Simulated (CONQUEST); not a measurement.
# MoP (P-6m2) in CONQUEST: reference runs

Reference runs on MoP: the cell as given and a disturbed copy.

Everything below comes from runs of CONQUEST 1.3. Logs are shortened: lines on timing, memory, paths and dates and some standing lists are left out, and cuts for length are marked.

## Step 1: Starting point

The structure is hexagonal, space group P-6m2 (No. 187). The conventional cell has a = 3.223 Å, b = 3.223 Å, c = 3.191 Å, α = 90.00°, β = 90.00°, γ = 120.00°. Mo (site symmetry -6m2) is surrounded by 6 P at 2.45 Å. P (site symmetry -6m2) has 6 Mo at 2.45 Å as nearest neighbours.

## Step 2: Single point, PBE

Contents of Conquest_input:

```
IO.Title MoP
IO.Coordinates coords.dat
IO.FractionalAtomicCoords T
IO.Iprint 2
IO.Iprint_init 1
General.NumberOfSpecies 2
General.PseudopotentialType hamann
AtomMove.TypeOfRun static
AtomMove.FullStress T
Grid.GridCutoff 120
DM.SolutionMethod diagon
Diag.MPMesh T
Diag.GammaCentred T
Diag.MPMeshX 8
Diag.MPMeshY 8
Diag.MPMeshZ 5
Diag.kT 0.00183747
minE.SCTolerance 1e-6
SC.MaxIters 100
IO.AtomChargeOutput T
IO.DumpChargeDensity T
IO.DumpTotPot T
%block ChemicalSpeciesLabel
1 95.940 Mo
2 30.970 P
%endblock
```

Contents of coords.dat:

```
    6.0301160637     0.0000000000     0.0000000000
    0.0000000000     6.0905872997     0.0000000000
    0.0000000000     0.0000000000    10.5492066513
4
  0.0000000000   0.0000000000   0.0000000000 1 T T T
  0.0000000000   0.5000000000   0.5000000000 1 T T T
  0.5000000000   0.0000000000   0.3333333330 2 T T T
  0.5000000000   0.5000000000   0.8333333330 2 T T T
```

Potentials or basis: PseudoDojo NC PBE, DZP, grid cutoff 120 Ha.

Command:

```sh
Conquest
```

Standard output:

```text
Simulation cell dimensions:     6.0301 a0 x     6.0906 a0 x    10.5492 a0

      Atomic coordinates (a0)
         Atom         X         Y         Z  Species
            1    0.0000    0.0000    0.0000        1
            2    0.0000    3.0453    5.2746        1
            3    3.0151    0.0000    3.5164        2
            4    3.0151    3.0453    8.7910        2

         Monkhorst-Pack mesh:   8 x   8 x   5 gamma-centred
        This calculation includes non-local pseudopotentials,
         with a maximum core radius of      7.91802317

    Job title: MoP
    Job to be run: static calculation

[... 5 lines left out ...]
      Using Fermi-Dirac smearing

    Integration grid size:     32 x   32 x   60

    Integration grid spacing:  0.188 a0 x 0.190 a0 x 0.176 a0

    Number of species:  2
    --------------------------------------------------------
    |   #  mass (au)  Charge (e)  SF Rad (a0)  NSF  Label  |
    --------------------------------------------------------
    |   1     95.940      14.000        8.184   19  Mo     |
    |   2     30.970       5.000        7.042   13  P      |
    --------------------------------------------------------
          SCF tolerance:                 0.00000100
          SCF iterations:               100

    The functional used will be GGA PBE96

           radial cut-off to be used is taken to be max PAO cut-off radius for this species:    7.918023

           greatest ang. mom. for making density from PAOs:  2

           radial cut-off to be used is taken to be max PAO cut-off radius for this species:    6.725484

           greatest ang. mom. for making density from PAOs:  2
    Minimum blocs/proc is      960. Maximum blocs/proc is      960
    set_atom_dens: In set_atomic_density, electrons :      38.000000000000
 matrix_size & matrix_size_padH =           64          64

    Screened ion int: energy:    -121.092945192764 Ha

    new_SC_potl: Starting.  Tolerance:  0.10000E-05

    PulayMixSC: Starting Pulay mixing, A_up =  0.500 A_dn =  0.500
    PulayMixSC: Spin non-polarised calculation.
          Harris-Foulkes Energy            :      -154.542842373819042 Ha
          GroundState Energy (E-(1/2)TS)   :      -154.543082912088011 Ha
          Free Energy (E-TS)               :      -154.543323450357008 Ha
          DFT Total Energy                 :      -154.293764609702151 Ha
          Total number of electrons        :        38.000000000000256
    PulayMixSC: Pulay iteration     1 residual:              0.53378E-02
          Harris-Foulkes Energy            :      -154.502810100939911 Ha
          GroundState Energy (E-(1/2)TS)   :      -154.503047190213124 Ha
          Free Energy (E-TS)               :      -154.503284279486309 Ha
          DFT Total Energy                 :      -154.361179919318772 Ha
          Total number of electrons        :        38.000012108249734
    PulayMixSC: Pulay iteration     2 residual:              0.37034E-02
          Harris-Foulkes Energy            :      -154.465276674961046 Ha
          GroundState Energy (E-(1/2)TS)   :      -154.465499808611270 Ha
          Free Energy (E-TS)               :      -154.465722942261493 Ha
          DFT Total Energy                 :      -154.462975559516195 Ha
          Total number of electrons        :        38.000015876936736
    PulayMixSC: Pulay iteration     3 residual:              0.87591E-03
          Harris-Foulkes Energy            :      -154.464481563741174 Ha
          GroundState Energy (E-(1/2)TS)   :      -154.464711594292169 Ha
          Free Energy (E-TS)               :      -154.464941624843163 Ha
          DFT Total Energy                 :      -154.464156150053157 Ha
          Total number of electrons        :        38.000026197319578
    PulayMixSC: Pulay iteration     4 residual:              0.19417E-03
          Harris-Foulkes Energy            :      -154.464394323745353 Ha
          GroundState Energy (E-(1/2)TS)   :      -154.464621369154429 Ha
          Free Energy (E-TS)               :      -154.464848414563534 Ha
          DFT Total Energy                 :      -154.464341287064997 Ha
          Total number of electrons        :        38.000025931843361
    PulayMixSC: Pulay iteration     5 residual:              0.74951E-04
          Harris-Foulkes Energy            :      -154.464377933393394 Ha
          GroundState Energy (E-(1/2)TS)   :      -154.464605615894584 Ha
          Free Energy (E-TS)               :      -154.464833298395774 Ha
          DFT Total Energy                 :      -154.464377366716178 Ha
          Total number of electrons        :        38.000025738051775
    PulayMixSC: Pulay iteration     6 residual:              0.79794E-05
          Harris-Foulkes Energy            :      -154.464378179334858 Ha
          GroundState Energy (E-(1/2)TS)   :      -154.464605812466658 Ha
          Free Energy (E-TS)               :      -154.464833445598458 Ha
          DFT Total Energy                 :      -154.464378176060507 Ha
          Total number of electrons        :        38.000025273317611
    PulayMixSC: Pulay iteration     7 residual:              0.74757E-06
    PulayMixSC: Reached SCF tolerance of  0.74757E-06 after      7 iterations
      | Number of electrons      =        38.000025
      |* band energy as 2Tr[K.H] =       -36.282700558730518 Ha
      |  screened ion-ion energy =      -121.092945192764205 Ha
      |  Ha correction           =         1.703370189284185 Ha
      |  XC correction           =         1.207919407518998 Ha
      | GS Energy as E-(1/2)TS   =      -154.464605812466658 Ha
      | Free Energy as E-TS      =      -154.464833445598458 Ha
      |* Harris-Foulkes energy   =      -154.464378179334858 Ha
      |* DFT total energy        =      -154.464378176060507 Ha
      |  estimated accuracy      =        -0.000000003274351 Ha

    force: Forces on atoms (Ha/a0)
    force:  Atom   X              Y              Z
    force:     1  -0.0000000000   0.0000000000   0.0002386576
    force:     2   0.0000000000   0.0000000000   0.0002386576
    force:     3   0.0000000000   0.0000000000  -0.0003714803
    force:     4   0.0000000000  -0.0000000000  -0.0003714803

    force: Maximum force :        0.00037148(Ha/a0) on atom         3 in z direction
    force: Force Residual:        0.00031221 Ha/a0
    force: Total stress:         -6.65455184     0.00000000     0.00000000 GPa
                             0.00000000    -5.72519328     0.00000000
                             0.00000000     0.00000000    -5.61510059
    force: Average pressure:      5.99828190 GPa

    force: Finished force
    get_E_and_F: Change in energy during last step of electronic optimisation: -0.24594E-06

    BIBLIOGRAPHY: Please consider citing the following references in the conquest.bib file

    CONQUEST:         Bowler2002pt, Miyazaki2004, Nakata2020
    Basis:            Bowler2019
    DM:               Bowler:2006xr
    Pseudopotentials: Hamann2013, Bowler2019
    XC functional:    Perdew1996
```

Wall time 2.4 min (1 thread of AMD EPYC 7R13 (Zen 3), shared host); peak memory 0.8 GiB.

What came out:

```yaml
Free_energy: -4203.2022 eV
Pressure: 6.0 GPa
Largest_force: 0.019 eV/Å
Band_gap_on_the_k_mesh: none (metal or under the smearing width)
Mulliken_charges: Mo +0.64; P -0.64 e
```

Forces in eV/Å, atoms in the order of the input:
```
Mo   0.000  0.000  0.012
Mo   0.000  0.000  0.012
P    0.000  0.000 -0.019
P    0.000  0.000 -0.019
```

Levels at points of the mesh, in eV from the Fermi level:
```tsv
k point	band 15	band 16	band 17	band 18	band 19	band 20	band 21	band 22	band 23	band 24
(0.00, 0.00, 0.00)	-3.33	-3.32	-1.22	-0.67	-0.49	0.25	0.25	1.75	2.34	4.24
(0.00, 0.50, 0.00)	-3.75	-3.75	-1.17	-1.17	-1.08	-1.08	0.74	0.74	2.05	2.05
(0.50, 0.00, 0.00)	-2.76	-2.76	-1.72	-1.72	-1.03	1.28	1.40	1.77	3.14	3.14
(0.50, 0.50, 0.00)	-3.46	-3.46	-1.80	-1.80	1.70	1.70	2.15	2.15	3.17	3.17
```

Caveat: Mulliken charges move with the basis; the box holds several primitive cells, so bands are folded and the points are those of the box's own zone; the basis of atomic orbitals isn't converged, which shifts pressures, moduli and gaps.

## Step 3: Single point, PBE (atoms moved at random, drawn with an rms of 0.05 Å)

Conquest_input, as its differences from that of step 2:

```diff
@@ -20,4 +20,2 @@
 IO.AtomChargeOutput T
-IO.DumpChargeDensity T
-IO.DumpTotPot T
 %block ChemicalSpeciesLabel
```

Contents of coords.dat:

```
    6.0301160637     0.0000000000     0.0000000000
    0.0000000000     6.0905872997     0.0000000000
    0.0000000000     0.0000000000    10.5492066513
4
  0.0014200000   0.0082440000   0.0021440000 1 T T T
  0.0014200000   0.5082440000   0.5021440000 1 T T T
  0.4901150000   0.0126545000   0.3387085000 2 T T T
  0.4901150000   0.5126545000   0.8387085000 2 T T T
```

Potentials or basis: PseudoDojo NC PBE, DZP, grid cutoff 120 Ha.

Command:

```sh
Conquest
```

Run time: 2.3 min. Hardware: 1 thread of AMD EPYC 7R13 (Zen 3), shared host; peak memory 0.81 GiB.

Results (log left out):

```
Free energy            : -4203.1750 eV
Pressure               : 6.3 GPa
Largest force          : 0.655 eV/Å
Band gap on the k mesh : none (metal or under the smearing width)
Mulliken charges       : Mo +0.64; P -0.64 e
```

Forces on the atoms (eV/Å):
```
Mo  -0.543  0.239  0.278
Mo  -0.543  0.239  0.278
P    0.544 -0.221 -0.285
P    0.544 -0.221 -0.285
```

Stress tensor (GPa, compression positive):
```
 6.92 -0.17 -0.19
-0.17  7.01  0.67
-0.19  0.67  5.11
```

Levels at points of the mesh, in eV from the Fermi level:
```tsv
k point	band 16	band 17	band 18	band 19	band 20	band 21	band 22	band 23
(0.00, 0.00, 0.00)	-3.30	-1.27	-0.66	-0.48	0.20	0.30	1.77	2.36
(0.00, 0.50, 0.00)	-3.77	-1.19	-1.19	-1.03	-1.03	0.74	0.74	2.02
(0.50, 0.00, 0.00)	-2.67	-1.73	-1.70	-1.00	1.28	1.39	1.77	3.01
(0.50, 0.50, 0.00)	-3.46	-1.78	-1.78	1.70	1.70	2.10	2.10	3.21
```

Caveat: Mulliken charges move with the basis; the box holds several primitive cells, so bands are folded and the points are those of the box's own zone; the basis of atomic orbitals isn't converged, which shifts pressures, moduli and gaps.
